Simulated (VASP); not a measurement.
YB2:

```
Y B
1.0
     3.30420    0.00000    0.00000
    -1.65210    2.86152    0.00000
     0.00000    0.00000    3.84650
Y B
1 2
Cartesian
  0.0000 0.0000 0.0000
  1.6521 0.9538 1.9232
  0.0000 1.9077 1.9232
```

```yaml
Program: VASP 6.6.1
Task: single point
Functional: PBE
Potentials_or_basis: VASP PAW PBE potentials, release 64 (Y_sv, B)
Cutoff: 520 eV
k_mesh: 9 × 9 × 7
Occupations: fermi-dirac, width 0.05 eV
Spin: no spin polarisation
```

On this cell: pressure -0.5 GPa; largest force under 0.003 eV/Å; band gap on the k mesh none (metal or under the smearing width).

The same run follows on a disturbed copy (atoms moved at random, drawn with an rms of 0.05 Å):

```
Y B
1.0
     3.30420    0.00000    0.00000
    -1.65210    2.86152    0.00000
     0.00000    0.00000    3.84650
Y B
1 2
Direct
  0.99729 0.00089 0.00376
  0.67325 0.34569 0.48868
  0.33259 0.65798 0.49498
```

What changes?

The energy (extrapolated to zero smearing) moves by +8.8 meV/atom; pressure -0.2 GPa; largest force 0.569 eV/Å; band gap on the k mesh none (metal or under the smearing width).

Forces in eV/Å, atoms in the order of the input:
```
Y    0.130  0.023 -0.387
B    0.027 -0.440  0.360
B   -0.157  0.416  0.027
```

Stress tensor (GPa, compression positive):
```
-2.50  0.21 -0.12
 0.21  0.91 -0.06
-0.12 -0.06  0.92
```

Run times: of two timed runs behind this (PBE single point; inputs of 3 atoms), the shorter took 60 s of wall time and the longer 5 min, on one MPI rank of AMD EPYC 7R43 (Zen 3). Launch command: `mpirun -np 1 vasp_std > vasp.out`. The hosts were shared, so the times are rough.
